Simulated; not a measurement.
## Structures of Rb$_{2}$SbCl$_{6}$: which is lowest?

Plane-wave DFT with scalar-relativistic PAW potentials, cutoff 420 eV, Γ-centred meshes chosen by cell and gap, Gaussian smearing with energies taken to zero width. Every cell was relaxed (cell and atoms) in a run of its own, within the symmetry of its start. Functional: PBE.

Relaxed structures (starts from databases or built by putting these elements on another compound's sites):
A. P-62m, 9 atoms in the computed cell, a = 8.360 Å, c = 4.375 Å; sites (symmetry × multiplicity) Rb -6.. × 2, Sb -62m × 1, Cl m2m × 3 + m2m × 3; start: built
B. Fm-3m, 9 atoms in the computed cell, a = 10.466 Å; sites (symmetry × multiplicity) Rb -43m × 8, Sb m-3m × 4, Cl 4m.m × 24; start: database

**Question.** Rank them by energy. Could pressure change the order?

**Answer.**
```csv
structure,group,E − E(lowest) (meV/atom),V (Å³/atom),gap on mesh (eV)
B,Fm-3m,0.0,31.85,0.00
A,P-62m,243,29.42,0.00
```

B is lowest, 243 meV/atom under A. A is denser by 2.43 Å³/atom, so pressure favours it: ΔE/ΔV, with ΔE in eV and 1 eV/Å³ = 160.2 GPa, gives about 16 GPa for equal enthalpy if both cells were rigid; at such pressures compression changes ΔV much, so this is a scale only. Other structures may lie lower than all of these, and vibrations aren't counted.

Spin-orbit coupling is left out, which matters for the bands of heavy elements. The cell has an odd number of electrons and was run without spin polarisation, which forces a half-filled band: energy, forces and stress belong to that artificial state.

Run times: of two timed runs behind this (PBE cell relaxation; inputs of 9 atoms), the shorter took 33 s of wall time and the longer 85 s, on one thread of Arm Neoverse V2. Launch command: `dft run input.yaml --threads 1 --pin off --max-ram 2560MiB --backend cpu --events-out ev --progress --plain --runs-dir out`. The hosts were shared, so the times are rough. The program was a development build.
